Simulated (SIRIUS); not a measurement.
Mg2Ge under changes of volume

One of the cells (21.621 Å³/atom); the others are scaled copies at fixed shape and fractional positions:

```xyz
3
Lattice="0.0000 3.1890 3.1890 3.1890 0.0000 3.1890 3.1890 3.1890 0.0000" Properties=species:S:1:pos:R:3 pbc="T T T"
Ge    0.0000    0.0000    0.0000
Mg    4.7835    4.7835    4.7835
Mg    1.5945    1.5945    1.5945
```

* Program: SIRIUS 7.12.0
* Functional: LDA
* Potentials or basis: all-electron FP-LAPW
* Cutoff: 167 eV
* Basis: apw+lo standard
* k mesh: 7 × 7 × 7
* Occupations: fermi-dirac, width 0.05 eV
* Spin: no spin polarisation

```csv
volume (Å³/atom),energy over the lowest point (meV/atom),gap on the mesh (eV)
20.324,1.25,0.22
20.756,0.00,0.24
21.188,2.14,0.26
21.621,6.90,0.27
22.053,14.17,0.29
22.486,23.69,0.30
22.918,?,?
```

Problem. What does the run at 22.918 Å³/atom give?

Solution. Energy over the lowest point 35.46 meV/atom; gap on the mesh 0.32 eV.

Worked out: A Birch-Murnaghan fit of order 3 (a polynomial in V^(-2/3)) to the other rows has its minimum at 20.69 Å³/atom with B0 = V·E''(V) = 58 GPa and B' = 5.2. It gives 35.04 meV/atom at 22.918 Å³/atom, against the run's 35.46. A straight line through the other rows of the gap, of slope 0.792 eV per unit of ln V, extrapolates to 0.32 eV, against the run's 0.32.

Energies are extrapolated to zero smearing.

Caveats: an odd mesh through Γ misses points on the zone boundary, where band edges often lie. Spin-orbit coupling on Ge is left out.

Timing: 7 timed runs behind this (LDA equation of state; inputs of 3 atoms) needed 65 to 71 s of wall time each (median 69 s), on one thread of Arm Neoverse V1. The hosts were shared, so the times are rough.
